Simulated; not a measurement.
The system is LaP2Ru2.

```
La Ru P
1.0
    -2.01271    2.01271    5.47562
     2.01271   -2.01271    5.47562
     2.01271    2.01271   -5.47562
La Ru P
1 2 2
Cartesian
  0.0000 0.0000 0.0000
  2.0127 0.0000 2.7378
  0.0000 2.0127 2.7378
  0.0000 0.0000 3.8867
  0.0000 0.0000 7.0645
```

The cell is a database's computed one.

| Quantity | Value |
| --- | --- |
| Program | unnamed code |
| Task | relaxation of cell and atoms |
| Functional | PBEsol |
| Potentials or basis | built-in PAW |
| Cutoff | 420 eV (not typed: the program's choice for these potentials) |
| k mesh | 9 × 9 × 9 |
| Occupations | fermi-dirac, width 0.05 eV |
| Spin | no spin polarisation |

At the start: volume 17.75 Å³/atom.

Question: Where does the relaxation end?

Answer: It ends after 7 steps and the volume is 17.07 Å³/atom (-3.8 %); space group I4/mmm (No. 139, to 0.05 Å).

The path:
```tsv
step	energy change (eV)	largest force (eV/Å)	volume (Å³)
1	0.0000	0.1464	88.73
2	-0.0118	0.1839	83.16
3	-0.0434	0.0096	85.53
4	-0.0436	0.0689	85.35
5	-0.0439	0.0277	85.38
6	-0.0440	0.0000	85.35
7	-0.0434	0.0001	85.35
```

Final structure:
```xyz
5
Lattice="-2.0067 2.0067 5.2990 2.0067 -2.0067 5.2990 2.0067 2.0067 -5.2990" Properties=species:S:1:pos:R:3 pbc="T T T"
La    0.0000    0.0000    0.0000
Ru    2.0067    0.0000    2.6495
Ru    0.0000    2.0067    2.6495
P     0.0000    0.0000    3.8073
P     0.0000    0.0000    6.7908
```

Caveat: the plane-wave basis is chosen anew once the cell has moved, so the energies of steps on either side of that aren't comparable; the PAW data sets come from PBE, with cores solved anew for the run's functional, which leaves a small shift of forces and pressure.

Time and hardware: the PBEsol cell relaxation behind this (5 atoms in its input) took 67 s on 2 threads of Arm Neoverse V1, with a peak memory of 0.55 GiB. Command: `dft run input.yaml --threads 2 --pin off --max-ram 5632MiB --backend cpu --events-out ev --progress --plain --runs-dir out`. The host was shared, so the time is rough. The program was a development build.
